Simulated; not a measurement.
Vibrational response of LiPd at 10 GPa

All numbers below come from DFT LDA, scalar-relativistic, plane waves, PAW. Cutoff 420 eV, 14×14×14 k-points (Γ-centred), Fermi-Dirac smearing of 0.15 eV. No spin polarisation. Phonons by linear response, acoustic sum rule imposed.

The cell, relaxed at 10 GPa:
```xyz
2
Lattice="2.8152 0.0000 0.0000 0.0000 2.8152 0.0000 0.0000 0.0000 2.8152" Properties=species:S:1:pos:R:3 pbc="T T T"
Li    0.0000    0.0000    0.0000
Pd    1.4076    1.4076    1.4076
```

In a metal, frequencies and elastic constants depend on the k mesh and the smearing, soft modes and shear constants most. Other phases may be more stable at this pressure.

(1) Is this structure stable against zone-centre distortions?

(2) List the optical modes at Γ (i marks imaginary ones).

## Answers

(1) Yes, at Γ: no optical mode is imaginary. Strains and other wave vectors aren't tested by this run.

(2)
```json
{"frequency (meV)": "56.5", "degeneracy": "3"}
```

Cost: 1 run of about 0.62 core-minutes, on Arm Neoverse N1 (shared hosts).